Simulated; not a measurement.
What a change of settings does to a run on LaF₃

The cell comes from COD entry 1532322, which wasn't checked; take it as a given geometry.

First run: DFT, PBE, all-electron PAW with datasets made for the crystal, scalar-relativistic.

Command: `dft run input.yaml --threads 1 --pin off --max-ram 3072MiB --backend cpu --events-out ev --progress --plain --runs-dir out` The run took 33 s on 1 thread of AMD EPYC 7R13 Processor (Zen 3) (shared host), peak memory 0.91 GiB.

```yaml
crystal:
  lattice:
    - [-1.8845, 1.8845, 3.288]
    - [1.8845, -1.8845, 3.288]
    - [1.8845, 1.8845, -3.288]
  atoms:
    - { symbol: La, position: [0.0, 0.0, 0.0] }
    - { symbol: F, position: [0.25, 0.75, 0.5] }
    - { symbol: F, position: [0.75, 0.25, 0.5] }
    - { symbol: F, position: [0.5, 0.5, 0.0] }
kpoints:
  mp_grid: { grid: [9, 9, 9] }
  band_path:
    path:
      - [0.0, 0.0, 0.0]
      - [0.0, 0.0, 0.5]
      - [0.25, 0.25, 0.25]
      - [0.0, 0.5, 0.0]
      - [0.0, 0.0, 0.0]
      - [0.5, 0.5, -0.5]
      - [0.3321237315, 0.6678762685, -0.3321237315]
      - [-0.3321237315, 0.3321237315, 0.3321237315]
      - [0.0, 0.0, 0.0]
    npoints: 8
scf:
  occupations: { method: fermi_dirac, width: 0.01 }
hamiltonian:
  xc: pbe
  pseudopotentials: { kind: all_electron, datasets: crystal }
output:
  forces: true
  stress: true
  eigenvalues: true
  efg: { contact_densities: true }
```

Result: converged; pressure 11.28 GPa; gap on the k mesh 5.42 eV (the mesh can miss the band edges); 10 SCF iterations.

Spin–orbit coupling is left out, though it moves levels of the heavy atoms by tenths of an eV or more.

A second input differs as follows:

```diff
@@ -24,5 +24,7 @@
     npoints: 8
 scf:
-  occupations: { method: fermi_dirac, width: 0.01 }
+  occupations: { method: fermi_dirac, width: 0.3 }
+  n_extra_bands: 0
+  max_iter: 75
 hamiltonian:
   xc: pbe
```

Question: What is wrong with it, and what does the program do?

Answer: The fault is too few bands. The run refused before any iteration. The log ends:
```
Error: inconsistent input (scf.n_extra_bands, scf.occupations.method): n_bands = 16 leaves no empty band above the 16 bands per channel that the deck's 32 electrons occupy, and the occupations search for the Fermi level (a smearing at a finite width, or tetrahedra): a level found among occupied bands alone can fill a metal as an insulator; raise scf.n_extra_bands until at least 17 bands are solved (omitted, it auto-derives to 22) (see scf.n_extra_bands in the input reference)
```
